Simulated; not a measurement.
## SrTiO3: Si on a Ti site

Level of theory: PBEsol, no spin polarisation, scalar-relativistic; plane waves to 420 eV (PAW set soft_2), k-mesh 3×3×3.

The relaxed host crystal (Kohn–Sham gap 1.85 eV):

```
CELL_PARAMETERS angstrom
3.89114 0.00000 0.00000
0.00000 3.89114 0.00000
0.00000 0.00000 3.89114
ATOMIC_POSITIONS crystal
Sr 0.00000 0.00000 0.00000
Ti 0.50000 0.50000 0.50000
O 0.50000 0.00000 0.50000
O 0.50000 0.50000 0.00000
O 0.00000 0.50000 0.50000
```

Supercell of 35 atoms, rows of the matrix [[-1,1,-1],[2,1,0],[0,-2,-1]] times the cell vectors; Si on a Ti site at (0.500, 0.500, 0.500) in fractions of the cell above. Atoms are relaxed at the host's cell. The cell loses 1 of its 7 Ti, so this is a heavily doped crystal.

Q: How does the lattice relax around the defect, and where do the electrons go?

A: Distances from the Si atom (Å), by shell of the perfect crystal:

```csv
shell,perfect crystal,"relaxed, charge 0"
6 O,1.95,1.84
```

```csv
charge,gap of the cell on the mesh (eV),carriers
0,1.97,none in the bands
```

On this mesh the host's own supercell has a gap of 1.91 eV.

Formation energy of the neutral defect: 1.59 eV, taking atoms from and to the elements' standard states (no corrections for gases), so it belongs to those chemical potentials alone.

Caveats: semilocal functionals make gaps too small, which shifts levels too; small supercell, so energies and levels can be off by tenths of an eV; the atoms kept the symmetry of the start, so a distorted state could lie lower.

Cost: 4 of the runs behind this (inputs of 5 to 35 atoms) took 1.3 to 37 s of wall time each, on 8 threads of Arm Neoverse V2. Of these: PBEsol cell relaxation (5 atoms), 2.6 s; PBEsol single point (35 atoms), 4.3 s; PBEsol relaxation (35 atoms), 37 s. The times give a sense of scale, and aren't a controlled comparison. The machines were shared, and the program was a development build.
